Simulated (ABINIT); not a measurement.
Runs of ABINIT 10.8.3 (patched build) on HoBi. Symmetry: Fm-3m, No. 225, cubic system. Conventional cell: a = 6.228 Å, b = 6.228 Å, c = 6.228 Å, α = 90.00°, β = 90.00°, γ = 90.00°. Bi (site symmetry m-3m) has 6 Ho at 3.11 Å as nearest neighbours. Ho (site symmetry m-3m) is surrounded by 6 Bi at 3.11 Å. 

```csv
level,potentials or basis,k mesh,mesh quality,gap on the mesh (eV),pressure (GPa),moment (μB)
PBEsol,JTH PAW PBE v2.0,4 × 4 × 4,coarse,none,1.7,3.70
LDA,JTH PAW LDA v2.0,4 × 4 × 4,coarse,none,-,3.70
LDA,JTH PAW LDA v2.0,6 × 6 × 6,not flagged,none,-,3.68
PBE,JTH PAW PBE v2.0,3 × 3 × 3,coarse,none,(a),3.75
```

Alike in all rows: task single point; spin collinear, ferromagnetic start; cell as given; cutoff (eV) 680; smearing fermi-dirac 0.05 eV.

Task: Fill in the values left out.

Result: (a) 5.2.

Caveats: some runs use coarse meshes; the magnetic or orbital state may not be the lowest; spin-orbit coupling is left out, which moves the levels of the heavy elements; without U or exact exchange the f levels are misplaced, which can shift volumes; the PAW data sets were made with another functional, which shifts forces and pressure a little (some runs).

A k mesh can miss the band edges, and the runs leave out spin-orbit coupling on Bi, Ho.

A gap of «none» marks a metal or a gap under the smearing width.

Wall times with 2 atoms in the input: PBE single point, 91 s; LDA single point (2 runs), 92 s to 3 min each; PBEsol single point, 2.5 min. They ran on one thread of Intel Xeon 6975P-C (Granite Rapids). Launch command: `abinit run.abi > log 2>&1`. The times give a sense of scale, and aren't a controlled comparison. The hosts were shared with other jobs.
